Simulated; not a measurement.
**Calculated gradients around a point defect for Si with Al replacing Si**

Defect: Al replacing Si, cell charge -1, 48 atoms; a supercell of Si (space group P6_3/mmc) built from an entry of the Crystallography Open Database (COD), with the ions relaxed around the defect (PBE).

```
CELL_PARAMETERS angstrom
11.38440 0.00000 0.00000
-3.79480 6.57279 0.00000
0.00000 0.00000 12.70990
ATOMIC_POSITIONS crystal
Si 0.99761 0.99523 0.40866
Si 0.99970 0.50258 0.40900
Si 0.33143 0.99809 0.40635
Si 0.33809 0.50458 0.40914
Si 0.66924 0.00407 0.40630
Si 0.66395 0.49563 0.40605
Si 0.99916 0.99790 0.90638
Si 0.99946 0.50101 0.90635
Si 0.33300 0.99969 0.90817
Si 0.33502 0.50133 0.90589
Si 0.66730 0.00091 0.90844
Si 0.66615 0.49912 0.90897
Si 0.00043 0.00012 0.09073
Si 0.00064 0.50059 0.09061
Si 0.33286 0.99959 0.09383
Si 0.33338 0.50014 0.09037
Si 0.66679 0.00043 0.09388
Si 0.66637 0.49942 0.09411
Si 0.99847 0.99647 0.59266
Si 0.99898 0.50157 0.59285
Si 0.33290 0.99958 0.59194
Si 0.33552 0.50183 0.59312
Si 0.66719 0.00070 0.59194
Si 0.66626 0.49941 0.59166
Al 0.11177 0.33355 0.34222
Si 0.10777 0.83090 0.34509
Si 0.44327 0.33257 0.34451
Si 0.44685 0.83541 0.34475
Si 0.78042 0.33800 0.34448
Si 0.77684 0.82979 0.34464
Si 0.22222 0.16643 0.84279
Si 0.22233 0.66699 0.84286
Si 0.55526 0.16626 0.84366
Si 0.55754 0.66829 0.84337
Si 0.88900 0.16691 0.84291
Si 0.88704 0.66506 0.84312
Si 0.11133 0.33347 0.15122
Si 0.10999 0.83243 0.15757
Si 0.44364 0.33370 0.15743
Si 0.44412 0.83219 0.15740
Si 0.77932 0.33461 0.15742
Si 0.77872 0.83389 0.15728
Si 0.22179 0.16663 0.65580
Si 0.22195 0.66625 0.65605
Si 0.55518 0.16630 0.65643
Si 0.55696 0.66783 0.65732
Si 0.88945 0.16730 0.65606
Si 0.88733 0.66523 0.65820
```

Atom numbers follow the list; atoms alike are taken as one site, whose name carries the number of the first.

The defect sits at fractional position (0.1118, 0.3336, 0.3422).

The numbers come from a DFT calculation (PBE, plane waves and PAW, scalar-relativistic, 420 eV cutoff, Γ-centred 2×3×2 k-points, Fermi–Dirac smearing 0.01 eV, cell charge -1).

C_Q = eQV_zz/h, which is 24.18 MHz for Q = 1 b and V_zz = 10²¹ V/m²; η = (V_xx − V_yy)/V_zz.

Moments used: Q(27Al) = 146.6 mb. A dash for C_Q marks nuclei without such a moment.

The last gradient column comes from a run on the pure host: its own cell of 8 atoms at the same lattice, PBE, 10×10×3 k-points, ions relaxed with PBE. Small differences can come from the two k-meshes.

Problem. List the sites by distance from the defect with their parameters.

Solution. The run is not spin-polarised.

```
site  atoms alike  distance (Å)  V_zz (10²¹ V/m²)     η  C_Q (MHz)  V_zz (η) in the pure host
  Al            1          0.00              0.63  0.38       2.24             Si 0.62 (0.00)
 Si2            1          2.37             -3.63  0.39          –                0.53 (0.00)
 Si1            1          2.38             -3.61  0.35          –                0.53 (0.00)
 Si4            1          2.39             -3.48  0.29          –                0.53 (0.00)
Si37            1          2.43             -2.28  0.03          –                0.62 (0.00)
Si27            1          3.78              1.38  0.43          –                0.62 (0.00)
Si29            1          3.79              1.41  0.75          –                0.62 (0.00)
Si26            1          3.79              1.68  0.72          –                0.62 (0.00)
Si28            1          3.81              1.26  0.54          –                0.62 (0.00)
Si30            1          3.82              1.25  0.69          –                0.62 (0.00)
Si16            1          3.88             -0.90  0.74          –                0.53 (0.00)
Si13            1          3.88             -0.87  0.80          –                0.53 (0.00)
Si33            1          8.58              0.70  0.08          –                0.62 (0.00)
```

The nearest sites are listed, then the nearest (where missing) and the farthest of each element: 13 of 48 sites, with |V_zz| up to 1.38 on the others.

Against the pure host, among the host's own atoms, the gradient tensor moves most on Si2 at 2.37 Å, by 3.41 along its most changed direction (V_zz from 0.53 to -3.63, now along another axis); on Si33, the farthest listed (8.58 Å), it moves by 0.08. On Si2, Si1, Si4, Si16 and Si13 the largest value lies along another axis than in the host, so the two V_zz can't be compared directly. On Si37 the defect's part outweighs the host's, and V_zz turns sign along the same axis.

The impurity has 4 Si at 2.37–2.43 Å.

The defect repeats with the cell of 48 atoms, so it feels its images. Si26 and Si33 lie about as near to a second image as to the first, so V_zz and η there (zeros too) aren't those beside a lone defect. The shape of the repeated cell lowers the symmetry of the defect's site from 3m to 1, so η and the spread among like neighbours partly reflect the cell. A uniform background compensates the cell's charge. With a gap of 0.3 eV on this mesh, small gradients can still move by 0.1 × 10²¹ V/m² or more as the k-mesh gets denser.

The relaxation (4 steps) took 8 min of wall time (8 min of CPU time) and 1.7 GiB at its peak, on 1 thread of Arm Neoverse V1 (aarch64; 8 cores open to the job, memory cap 3.0 GiB, no GPU), a shared host with a load of 0.8 a core.
